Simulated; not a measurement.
# HgS (F-43m): reference runs

How does HgS come out in PBE? The cell is run as given.

Program: an electronic-structure code. These are calculated values, not measurements. Logs are shortened: lines on timing, memory, paths and dates and some standing lists are left out, and cuts for length are marked.

### 1 The crystal as given

The structure is cubic, space group F-43m (No. 216). Conventional cell: a = 5.852 Å, b = 5.852 Å, c = 5.852 Å, α = 90.00°, β = 90.00°, γ = 90.00°. Hg (site symmetry -43m) has 4 S at 2.53 Å as nearest neighbours. S (site symmetry -43m) is surrounded by 4 Hg at 2.53 Å.

Measurements of this composition are mostly on another form, of space group No. 152.

### 2 Single point, PBE

input.yaml reads:

```yaml
crystal:
  lattice:
    - [0.0, 2.92585, 2.92585]
    - [2.92585, 0.0, 2.92585]
    - [2.92585, 2.92585, 0.0]
  atoms:
    - { symbol: Hg, position: [0.0, 0.0, 0.0] }
    - { symbol: S, position: [0.75, 0.75, 0.75] }
kpoints:
  mp_grid: { grid: [8, 8, 8] }
scf:
  occupations: { method: fermi_dirac, width: 0.05 }
hamiltonian:
  xc: pbe
  pseudopotentials: { kind: all_electron, lapw: { basis_error: 0.001 } }
output:
  forces: true
  stress: true
  eigenvalues: true
  populations: true
```

Potentials or basis: all-electron LAPW, scalar-relativistic.

Command:

```console
dft run input.yaml --threads 1 --pin off --max-ram 3072MiB --backend cpu --events-out ev --progress --plain --runs-dir out
```

Output:

```text
Warning: RAYON_NUM_THREADS=1 ignored (pool sized by the plan → 1); use --threads N
Hg: projections on atomic orbitals take those of the free atom 1s2 2s2 2p6 3s2 3p6 3d10 4s2 4p6 4d10 4f14 5s2 5p6 5d10 6s2, of charge +0.00 (hamiltonian.pseudopotentials.projection_atoms)
S: projections on atomic orbitals take those of the free atom 1s2 2s2 2p6 3s2 3p4, of charge +0.00 (hamiltonian.pseudopotentials.projection_atoms)
LAPW: plane waves up to 8.080 Å⁻¹, error target 1.0e-3 eV per atom; small_component_spin mean_spin; S in spheres of 1.092 Å, 14 of its electrons in bands, Dirac shells []; Hg in spheres of 1.442 Å, 44 of its electrons in bands, Dirac shells [] (how accurate: hamiltonian.pseudopotentials.lapw.basis_error, Limitations)
Engine: dft, x86_64-unknown-linux-gnu
Pseudopotentials: kind: all_electron
Pseudopotential: Hg, LAPW, valence charge 44, lapw/all_electron/scalar/gaussian/Hg, Koelling and Harmon's equation, gaussian nucleus
Pseudopotential: S, LAPW, valence charge 14, lapw/all_electron/scalar/gaussian/S, Koelling and Harmon's equation, gaussian nucleus
Functional definition: PBE
  parameter kappa = 0.804
  parameter beta = 0.06672455060314922
  exchange = pbe_x(kappa = kappa, mu = beta*pi^2/3)
  correlation = pbe_c(beta = beta)
Crystal: 2 atoms, lattice volume = 50.094 Å³
Basis set: ecut = 248.73368100334866 eV, 459 PW (Γ), exchange–correlation at level 2
Bands: 35, of which v1, the nominal top of the filled ones, is band 29 counted from 1 (28 counted from 0)
Symmetry: 24 space group operations
Space group: F-43m (ITA 216), of the structure as read, at distance tolerance 3.7e-5 Å
k-points: 29 of 512 (time reversal used)
Non-local potential: Hg, projectors of the file, none
Non-local potential: S, projectors of the file, none
Initial density: superposition of atomic densities (chi_scale 0.1, normalization cell, long waves kept (reshape's long-wave potential 0.00 eV rms))
Initial wavefunctions: plane waves of lowest kinetic energy (no species holds an atomic orbital)
Functional: x = pbe(κ = 0.804, μ = 0.2195149727645171), c = pbe(β = 0.06672455060314922)
iter 1 solved again at ethr=1.92e-3 eV; its pass at ethr=1.00e-1 eV (dr2=1.11e0 eV) is discarded
SCF iter   1: F=—  HF=-544693.229097 eV  |F-HF|=—  |Δ(HF+E_count)|=         —  Δρ=3.38e-2  dr2=1.12e0  ethr=1.92e-3  ⟨swp⟩=2.0  Hψ=6306  notcnv=0
preconditioner: auto → none  [insulator: Δε(μ)=0.932 eV  Ē_g=12.774 eV  σ=0.050 eV  W_gap=0.79  n_scr=14 (ndim 8)  ℏωp=22.3 eV  f_vac=0.294  D(μ)=0.07/eV (n_scr^D=0)  ε∞_Penn≈4.0]
iter 2 solved again at ethr=1.26e-4 eV; its pass at ethr=1.92e-3 eV (dr2=7.29e-2 eV) is discarded
SCF iter   2: F=—  HF=-544692.849119 eV  |F-HF|=—  |Δ(HF+E_count)|=   3.80e-1  Δρ=1.14e-2  dr2=7.30e-2  ethr=1.26e-4  ⟨swp⟩=2.0  Hψ=5172  notcnv=0
SCF iter   3: F=—  HF=-544692.777559 eV  |F-HF|=—  |Δ(HF+E_count)|=   7.16e-2  Δρ=4.95e-3  dr2=9.07e-3  ethr=1.26e-4  ⟨swp⟩=2.4  Hψ=3117  notcnv=0
SCF iter   4: F=—  HF=-544692.777122 eV  |F-HF|=—  |Δ(HF+E_count)|=         —  Δρ=1.10e-3  dr2=4.74e-4  ethr=1.56e-5  ⟨swp⟩=2.0  Hψ=2928  notcnv=0
the basis was enlarged: its passes take 142.2 KiB over the memory plan, 1 of 1 planned eigensolver slots
SCF iter   5: F=—  HF=-544692.776804 eV  |F-HF|=—  |Δ(HF+E_count)|=   3.18e-4  Δρ=1.74e-4  dr2=9.17e-6  ethr=8.17e-7  ⟨swp⟩=2.0  Hψ=2930  notcnv=0
SCF iter   6: F=—  HF=-544692.776815 eV  |F-HF|=—  |Δ(HF+E_count)|=   1.06e-5  Δρ=2.72e-5  dr2=3.42e-7  ethr=1.58e-8  ⟨swp⟩=3.0  Hψ=3038  notcnv=0
SCF iter   7: F=-544692.776815 eV  HF=-544692.776815 eV  |F-HF|=6.00e-8  |Δ(HF+E_count)|=   4.75e-7  Δρ=7.55e-6  dr2=2.10e-8  ethr=5.90e-10  ⟨swp⟩=3.0  Hψ=3087  notcnv=0
SCF 1 converged in 7 iterations: F = -544692.776815 eV  dr2 = 2.10e-8
SCF converged after 7 iterations
Free energy (F): -544692.776815 eV
Harris-Foulkes:  -544692.776815 eV  (|F-HF|=6.00e-8)
Internal energy: -544692.776196 eV  (E = F + TS)
E sigma→0 (E₀):  -544692.776506 eV
Entropy (-TS):   -0.000619 eV (-0.309 meV/atom)
Fermi energy:    10.203079 eV
--- Per-component energies (eV) ---
  E_band       = -6168.089729
  E_kinetic    = 621642.145211
  E_xc         = -10833.968607
  E_electrostatic = -1155500.952800  (all electrons and nuclei)
  E_smearing   = -0.000619  (= −TS)
  E_closure    = 0.000000  (closes the sum)
  E_atoms      = -544688.254852  (free atoms, spherical and without spin; not in F)
  Σ components = -544692.776815   (vs F -544692.776815, Δ=0.00e0)
  Basis errors (estimates in eV, not in F): energy 4.5e-4 per atom: plane waves 4.2e-4 (2.4e-4 summed), levels above the bands 1.1e-93, relativity 4.7e-8, radial functions 3.8e-5, core shells 6.4e-9; eigenvalues (radial functions only) 1.2e-6; not estimated: angular momenta, meshes, grids; target (lapw.basis_error) 1.0e-3; muffin-tin radii S 1.092 Å, Hg 1.442 Å
--- Forces (eV/Å), atoms counted from 1 ---
  atom   1  Hg     0.00000000    -0.00000000     0.00000000
  atom   2  S     -0.00000000     0.00000000    -0.00000000
  max |Σ_I F_I| component: 2.31e-17 eV/Å
--- Stress (GPa, compression-positive) ---
        4.272658       0.000000      -0.000000
        0.000000       4.272658       0.000000
       -0.000000       0.000000       4.272658
  P = ⅓ Tr σ = 4.2727 GPa (42.727 kbar)
--- Band table (eV; the first three rows and the last of 29) ---
  k-point 0: bands = ["-334.3043", "-334.3043", "-334.3015", "-334.3015", "-334.3015", "-195.2913", "-140.0715", "-140.0715", "-140.0715", "-104.0792", "-82.0041", "-82.0041", "-82.0041", "-82.0025", "-82.0025", "-82.0025", "-82.0006", "-52.5494", "-52.5494", "-52.5494", "-3.1371", "3.0441", "3.0441", "3.0441", "3.9577", "3.9577", "9.7030", "10.1456", "10.1456", "10.1456", "16.1474", "16.1474", "16.1474", "20.1174", "21.5953"]
  k-point 1: bands = ["-334.3043", "-334.3043", "-334.3015", "-334.3015", "-334.3015", "-195.2913", "-140.0715", "-140.0715", "-140.0715", "-104.0792", "-82.0041", "-82.0041", "-82.0041", "-82.0025", "-82.0025", "-82.0025", "-82.0006", "-52.5496", "-52.5495", "-52.5495", "-3.0609", "3.0709", "3.0813", "3.0813", "3.9550", "3.9550", "8.6516", "9.9938", "9.9938", "10.9448", "15.7607", "16.3532", "16.3532", "21.0053", "21.0053"]
  k-point 2: bands = ["-334.3043", "-334.3043", "-334.3015", "-334.3015", "-334.3015", "-195.2913", "-140.0715", "-140.0715", "-140.0715", "-104.0792", "-82.0041", "-82.0041", "-82.0041", "-82.0025", "-82.0025", "-82.0025", "-82.0006", "-52.5499", "-52.5495", "-52.5495", "-2.8719", "3.1634", "3.1634", "3.2222", "3.9640", "3.9640", "7.2027", "9.6436", "9.6436", "11.5582", "15.7332", "16.7273", "16.7273", "20.6976", "20.6976"]
  k-point 28: bands = ["-334.3043", "-334.3043", "-334.3015", "-334.3015", "-334.3015", "-195.2913", "-140.0715", "-140.0715", "-140.0715", "-104.0792", "-82.0041", "-82.0041", "-82.0041", "-82.0025", "-82.0025", "-82.0025", "-82.0006", "-52.5501", "-52.5500", "-52.5498", "-2.4128", "3.3845", "3.5343", "3.8301", "3.8968", "4.7364", "4.9935", "7.3220", "7.8206", "13.9739", "15.4473", "16.9003", "18.0188", "20.7654", "22.7286"]
--- Löwdin populations: 2 sites ---
  site symbol       q [e]
     0     Hg     78.8636
     1      S     16.9226
  spilling = 0.002227 (of n_electrons = 96.000000)
```

Wall time 14 s (1 thread of AMD EPYC 7R43 (Zen 3), shared host); peak memory 0.33 GiB.

What came out:

- Free energy: -544692.7768 eV
- Pressure: 4.3 GPa
- Band gap on the k mesh: none (metal or under the smearing width)
- Loewdin charges: Hg +1.14; S -0.92 e

Levels at points of the mesh, in eV from the Fermi level:
| k point | band 26 | band 27 | band 28 | band 29 | band 30 | band 31 | band 32 | band 33 |
| --- | --- | --- | --- | --- | --- | --- | --- | --- |
| (0.00, 0.00, 0.00) | -6.25 | -0.50 | -0.06 | -0.06 | -0.06 | 5.94 | 5.94 | 5.94 |
| (0.00, 0.00, -0.50) | -5.84 | -5.57 | -1.04 | -1.04 | 1.55 | 6.69 | 6.69 | 6.87 |
| (0.00, -0.50, -0.50) | -5.81 | -4.92 | -2.39 | -2.39 | 3.18 | 3.37 | 8.45 | 10.19 |

Caveat: the atomic charges don't sum to the cell's charge. The run has no spin-orbit coupling, so splittings on Hg are missing.
